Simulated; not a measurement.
# YCo2Ge2 (I4/mmm): reference runs

How does YCo2Ge2 come out in PBE? The cell is run as given.

Everything below comes from runs of the program. Logs are shortened: lines on timing, memory, paths and dates and some standing lists are left out, and cuts for length are marked.

## (1) The structure

The structure is tetragonal, space group I4/mmm (No. 139). Conventional cell: a = 3.931 Å, b = 3.931 Å, c = 10.051 Å, α = 90.00°, β = 90.00°, γ = 90.00°. Y (site symmetry 4/mmm) is surrounded by 8 Ge at 3.07 Å and 8 Co at 3.19 Å. Ge (site symmetry 4mm) is surrounded by 4 Co at 2.31 Å and 1 Ge at 2.59 Å. Around Co (site symmetry -4m2) lie 4 Ge at 2.31 Å.

The cell is a database's computed one.

## (2) Single point, PBE, collinear spin, ferromagnetic start

input.yaml

```yaml
crystal:
  lattice:
    - [-1.9653851079, 1.9653851079, 5.0255028353]
    - [1.9653851079, -1.9653851079, 5.0255028353]
    - [1.9653851079, 1.9653851079, -5.0255028353]
  atoms:
    - { symbol: "Y", position: [0.0, 0.0, 0.0] }
    - { symbol: Ge, position: [0.37111946, 0.37111946, 0.0] }
    - { symbol: Ge, position: [0.62888054, 0.62888054, 0.0] }
    - { symbol: Co, position: [0.25, 0.75, 0.5], spin: 2.0 }
    - { symbol: Co, position: [0.75, 0.25, 0.5], spin: 2.0 }
hamiltonian:
  xc: pbe
  pseudopotentials: { kind: paw }
magnetization:
  spin_polarized: true
kpoints:
  mp_grid: { grid: [10, 10, 10] }
scf:
  occupations: { method: fermi_dirac, width: 0.05 }
output:
  forces: true
  stress: true
  eigenvalues: true
```

Potentials or basis: built-in PAW.

Launch:

```bash
> dft run input.yaml --threads 2 --pin off --max-ram 5120MiB --backend cpu --events-out ev --progress --plain --runs-dir out
```

The program printed:

```text
Warning: RAYON_NUM_THREADS=2 ignored (pool sized by the plan → 2); use --threads N
basis.fft_grid_basis auto: the FFT boxes are laid along the combinations [[1, 0, 1], [0, 1, 1], [0, 0, 1]] of the cell's own vectors, 3.931, 3.931 and 5.743 Å long. The dense box has 27×27×40 points. Along the cell's own vectors, as sized, it would have 40×40×40, 2.19 times as many. Of the 16 symmetry operations that the crystal satisfies within crystal.symmetry.tolerance (time reversal apart; of a slab, those that keep its plane) the dense box along the cell's own vectors carries 16, and the one as laid loses 12 of those. basis.fft_grid_basis: typed keeps the cell's own vectors: state it where this run's energies or levels are differenced outside the engine with another run's, or held beside a run that keeps those vectors.
Engine: dft, aarch64-unknown-linux-gnu
Pseudopotentials: kind: paw
Pseudopotential: Y, paw, valence charge 11, recommended cutoff 420 eV (normal), Y.paw
Pseudopotential: Ge, paw, valence charge 14, recommended cutoff 420 eV (normal), Ge.paw
Pseudopotential: Co, paw, valence charge 17, recommended cutoff 420 eV (normal), Co.paw
Functional definition: PBE
  parameter kappa = 0.804
  parameter beta = 0.06672455060314922
  exchange = pbe_x(kappa = kappa, mu = beta*pi^2/3)
  correlation = pbe_c(beta = beta)
Crystal: 5 atoms, lattice volume = 77.649 Å³
Basis set: ecut = 420 eV, 1533 PW (Γ), FFT grids on a1+a3, a2+a3, a3, exchange–correlation on 54×54×80 points (8 copies of the dense FFT grid, shifted against one another)
Bands: 47, of which v1, the nominal top of the filled ones, is band 37 counted from 1 (36 counted from 0)
Symmetry: 16 space group operations
Space group: I4/mmm (ITA 139), of the structure as read, at distance tolerance 4.3e-5 Å
Magnetic group: BNS 139.531 (UNI 1191), of the structure as read, at distance tolerance 4.3e-5 Å
k-points: 102 of 1000
Non-local potential: Y, projectors of the file, l = 0: 3, l = 1: 2, l = 2: 2, l = 3: 1
Non-local potential: Ge, projectors of the file, l = 0: 2, l = 1: 2, l = 2: 3, l = 3: 1
Non-local potential: Co, projectors of the file, l = 0: 3, l = 1: 2, l = 2: 3, l = 3: 1
PAW form: soft (Blöchl's): semilocal exchange-correlation on the pseudo side does not see the compensation charge
PAW one-centre angular grid: Y, 590 points (default); XC on 64 Gauss nodes
PAW one-centre angular grid: Ge, 590 points (default); XC on 64 Gauss nodes
PAW one-centre angular grid: Co, 590 points (default); XC on 64 Gauss nodes
Initial density: superposition of atomic densities (chi_scale 0.1, normalization cell, long waves kept (reshape's long-wave potential 0.00 eV rms))
Starting moments: Σ|m| = 4 μB on 2 of 5 sites
Initial wavefunctions: pseudopotential atomic-orbital guess
Functional: x = pbe(κ = 0.804, μ = 0.2195149727645171), c = pbe(β = 0.06672455060314922)
SCF iter   1: F=—  HF=-22694.255470 eV  |F-HF|=—  |Δ(HF+E_count)|=         —  Δρ=1.63e-1 (↑1.63e-1 ↓5.37e-2)  dr2=7.64e0  dr2_m=7.82e0  M=0.818 μB ∫|m|=1.222 μB  β_m=0.30  ethr=3.10e-3  ⟨swp⟩=5.8  Hψ=31204  notcnv=0  defer=16
Mixer restart at iter 1: flushing history
preconditioner: auto → Kerker (q_TF=auto, 2.700 Å⁻¹)  [metal: Δε(μ)=0.006 eV  Ē_g=16.161 eV  σ=0.050 eV  W_gap=0.03  n_scr=32 (ndim 8)  ℏωp=31.3 eV  f_vac=0.000  D(μ)=4.33/eV (n_scr^D=32)]
spin=Collinear: Kerker preconditioning applied to the charge; magnetization (m = ρ↑ − ρ↓) channel mixes plain (no charge-response kernel on spin).
[... 43 lines left out ...]
SCF iter  21: F=—  HF=-22693.988809 eV  |F-HF|=—  |Δ(HF+E_count)|=   1.74e-4  Δρ=1.86e-4 (↑1.86e-4 ↓1.75e-4)  dr2=4.66e-5  dr2_m=7.95e-6  M=0.016 μB ∫|m|=0.020 μB  β_m=0.98  ethr=1.03e-7  ⟨swp⟩=2.2  Hψ=17049  notcnv=0  defer=379
SCF iter  22: F=—  HF=-22693.988823 eV  |F-HF|=—  |Δ(HF+E_count)|=   1.42e-5  Δρ=9.41e-5 (↑5.75e-5 ↓9.41e-5)  dr2=1.67e-5  dr2_m=3.82e-7  M=0.002 μB ∫|m|=0.003 μB  β_m=0.87  ethr=6.38e-8  ⟨swp⟩=2.0  Hψ=15296  notcnv=0  defer=379
SCF iter  23: F=—  HF=-22693.988823 eV  |F-HF|=—  |Δ(HF+E_count)|=   4.89e-7  Δρ=1.06e-4 (↑9.41e-5 ↓1.06e-4)  dr2=2.64e-5  dr2_m=4.31e-8  M=-0.000 μB ∫|m|=0.000 μB  β_m=0.78  ethr=2.29e-8  ⟨swp⟩=2.0  Hψ=12338  notcnv=0  defer=379
SCF iter  24: F=—  HF=-22693.988821 eV  |F-HF|=—  |Δ(HF+E_count)|=   2.05e-6  Δρ=5.38e-5 (↑5.38e-5 ↓3.11e-5)  dr2=4.62e-6  dr2_m=1.72e-7  M=-0.002 μB ∫|m|=0.003 μB  β_m=0.85  ethr=2.29e-8  ⟨swp⟩=1.5  Hψ=9607  notcnv=0  defer=379
SCF iter  25: F=—  HF=-22693.988821 eV  |F-HF|=—  |Δ(HF+E_count)|=   7.01e-8  Δρ=1.20e-5 (↑6.55e-6 ↓1.20e-5)  dr2=1.74e-7  dr2_m=1.03e-8  M=-0.001 μB ∫|m|=0.001 μB  β_m=0.93  ethr=6.33e-9  ⟨swp⟩=1.6  Hψ=10208  notcnv=0  defer=379
iter 26 did not close the SCF: its close was put off for a magnetic moment that had not settled (scf_convergence_deferred on its scf_iter line)
SCF iter  26: F=-22693.988821 eV  HF=-22693.988821 eV  |F-HF|=4.27e-8  |Δ(HF+E_count)|=   9.15e-9  Δρ=4.65e-6 (↑4.65e-6 ↓4.62e-6)  dr2=4.75e-8  dr2_m=4.00e-10  M=-0.000 μB ∫|m|=0.000 μB  β_m=0.96  ethr=1.37e-10  ⟨swp⟩=2.1  Hψ=17904  notcnv=0
SCF iter  27: F=-22693.988821 eV  HF=-22693.988821 eV  |F-HF|=2.11e-10  |Δ(HF+E_count)|=   3.31e-9  Δρ=5.18e-7 (↑3.07e-7 ↓5.18e-7)  dr2=3.34e-10  dr2_m=4.21e-11  M=-0.000 μB ∫|m|=0.000 μB  ethr=6.51e-11  ⟨swp⟩=1.0  Hψ=20053  notcnv=0
SCF 2 converged in 27 iterations: F = -22693.988821 eV  dr2 = 3.34e-10
WARN: the starting moments were not kept: the SCF closed with an absolute magnetisation of 8.6e-7 μB, where they sum to 4 μB in size (2 sites). That is at most 0.1 of that sum. Measured as dr2_m measures the in/out step, that magnetisation stands 2.8e-13 eV from none, at or under the dr2_threshold of 1.0e-7 eV: it is no larger than a step whose dr2_m would equal this threshold. The system may hold no moment; this SCF shows only that its start led to no more than that. To try another start: raise the starting moments (crystal.atoms[].spin, magnetization.per_species, magnetization.initial_magnetization, or on a non-collinear deck that types none of these the spinor_matrix: blocks that start its atoms; where the total moment is fixed, keep their sum and leave initial_magnetization as it is; typed ones take the place of any that the run laid by itself, positive ones on a crystal's lanthanoids without a Hubbard term where scf.initial_density.shell_occupations: [] is typed) or, if the notice of its spin-set hold's release reads "site moments contracting" or "site moments show no strong build", lengthen the hold (scf.mixing.spin_hold: { on: { confirm: 4 } }). Each may lead to a state that holds a moment. A second SCF, from the converged charge density, with the starting moments and any scf.initial_density.shell_occupations laid on it anew, would have followed, and was not run: the deck does not ask for one (magnetization.retry_lost_moments is false, the default). To let it run, set magnetization.retry_lost_moments: true and run the deck again, where that key's refused combinations let it; where memory then withholds it, that run's warning says so.
SCF converged after 16 iterations
Magnetization: -0.0000 μB (36.5000 up, 36.5000 down)
Absolute magnetization: 0.0000 μB (∫|ρ↑−ρ↓|, with the PAW one-centre terms)
Spin contamination: 0.0000 ħ² per cell (⟨S²⟩ above its minimum at these occupations)
Per-site moments (μB) at R_I (Å): [(-1.4358175776552154e-8, 1.2649354098171293), (2.963463571711652e-8, 0.9536455930691858), (2.963463576621455e-8, 0.9536455930691856), (-2.1687826774549843e-7, 0.9536455930691856), (-2.1687826787578956e-7, 0.9536455930691856)]
Free energy (F): -22693.988821 eV
Harris-Foulkes:  -22693.988821 eV  (|F-HF|=1.50e-9)
Internal energy: -22693.961891 eV  (E = F + TS)
E sigma→0 (E₀):  -22693.975356 eV
Entropy (-TS):   -0.026929 eV (-5.386 meV/atom)
Fermi energy:    14.806440 eV
--- Per-component energies (eV) ---
  E_band       = -794.331728
  E_kinetic    = 1445.541354
  E_local      = -12355.521855  (includes V_loc(G=0)·N_el)
  E_nonlocal   = 1802.224649
  E_hartree    = 5362.524808
  E_xc         = -646.931804
  E_vxc        = -744.859288  (∫ρ·V_xc dr)
  E_paw        = -9901.083124  (= ΣΔE_a)
  E_vpaw       = -1666.771212  (= ΣTr[D̂ρ^β])
  E_aug_tail   = 0.000627  (compensation charges beyond the density's cutoff)
  E_ewald      = -8400.716547
  E_smearing   = -0.026929  (= −TS)
  E_closure    = -0.000000  (closes the sum)
  Σ components = -22693.988821   (vs F -22693.988821, Δ=0.00e0)
--- Forces (eV/Å), atoms counted from 1 ---
  atom   1  Y      0.00000000     0.00000000    -0.00000000
  atom   2  Ge     0.00000000    -0.00000000     0.28691771
  atom   3  Ge     0.00000000     0.00000000    -0.28691771
  atom   4  Co    -0.00000000    -0.00000000     0.00000000
  atom   5  Co     0.00000000    -0.00000000     0.00000000
  max |Σ_I F_I| component: 5.55e-17 eV/Å
--- Stress (GPa, compression-positive) ---
        3.487687      -0.000000      -0.000000
       -0.000000       3.487687      -0.000000
        0.000000       0.000000       3.308542
  P = ⅓ Tr σ = 3.4280 GPa (34.280 kbar)
--- Band table (eV; the first three rows and the last of 204) ---
  k-point 0 ↑: bands = ["-79.9502", "-79.9413", "-43.3310", "-43.3310", "-43.2808", "-43.2808", "-43.1704", "-43.1599", "-27.6569", "-9.4989", "-9.4551", "-9.4551", "-9.3951", "-9.3951", "-9.3875", "-9.3849", "-9.3710", "-9.3547", "-9.3540", "-7.6598", "-7.6565", "-7.6565", "3.1533", "7.0711", "9.0495", "11.6795", "11.6795", "12.0807", "12.1354", "12.8626", "12.8626", "13.6221", "13.7383", "14.0031", "14.0031", "14.0854", "14.3276", "14.6562", "17.2156", "17.2156", "17.7994", "19.1175", "19.3359", "19.6467", "20.0505", "20.2031", "20.2031"]
  k-point 1 ↑: bands = ["-79.9497", "-79.9418", "-43.3316", "-43.3258", "-43.2862", "-43.2803", "-43.1699", "-43.1604", "-27.6554", "-9.4988", "-9.4560", "-9.4544", "-9.3958", "-9.3948", "-9.3869", "-9.3836", "-9.3733", "-9.3555", "-9.3523", "-7.6733", "-7.6680", "-7.6572", "3.3372", "7.0357", "9.2238", "11.3542", "11.6847", "12.1214", "12.2310", "12.3338", "12.9958", "13.6020", "13.7499", "13.8882", "13.9476", "13.9883", "14.3160", "14.8407", "15.9965", "17.5576", "18.3762", "18.9535", "19.1444", "19.9090", "20.6316", "20.6869", "21.4477"]
  k-point 2 ↑: bands = ["-79.9486", "-79.9428", "-43.3331", "-43.3121", "-43.3002", "-43.2792", "-43.1685", "-43.1616", "-27.6516", "-9.4987", "-9.4584", "-9.4544", "-9.3978", "-9.3939", "-9.3851", "-9.3804", "-9.3774", "-9.3595", "-9.3475", "-7.7124", "-7.6981", "-7.6490", "3.8270", "6.9766", "9.5511", "10.8375", "11.3331", "11.7190", "12.2711", "12.3801", "13.1257", "13.4955", "13.6386", "13.7689", "13.7796", "13.8127", "14.3069", "15.0015", "15.1897", "18.3142", "18.4245", "18.7057", "19.1246", "20.0194", "20.9312", "20.9477", "22.4811"]
  k-point 101 ↓: bands = ["-79.9501", "-79.9413", "-43.3310", "-43.3310", "-43.2808", "-43.2808", "-43.1704", "-43.1599", "-27.6566", "-9.5028", "-9.4618", "-9.4618", "-9.3936", "-9.3876", "-9.3876", "-9.3789", "-9.3627", "-9.3623", "-9.3468", "-7.6808", "-7.6571", "-7.6571", "4.4726", "4.5976", "10.2873", "11.6454", "11.6454", "12.1587", "12.3306", "12.6143", "12.6143", "12.7145", "14.0882", "14.4064", "14.4064", "14.6562", "14.8873", "15.6375", "17.6197", "17.6197", "17.6984", "17.8199", "18.6302", "19.5153", "20.7199", "20.7199", "20.9107"]
```

Run time: 90 s. Hardware: 2 threads of Arm Neoverse V1, shared host; peak memory 0.78 GiB.

Results:

| Item | Value |
| --- | --- |
| Free energy | -22693.9888 eV |
| Pressure | 3.4 GPa |
| Largest force | 0.287 eV/Å |
| Band gap on the k mesh | none (metal or under the smearing width) |
| Net moment | 0.00 μB per cell |
| Absolute moment | 0.00 μB per cell |

Forces on the atoms (eV/Å):
```
Y    0.000  0.000  0.000
Ge   0.000  0.000  0.287
Ge   0.000  0.000 -0.287
Co   0.000  0.000  0.000
Co   0.000  0.000  0.000
```

Stress tensor (GPa, compression positive):
```
3.49 0.00 0.00
0.00 3.49 0.00
0.00 0.00 3.31
```

Caveat: the starting moments collapsed, and a magnetic state may lie lower; the starting moments weren't kept.
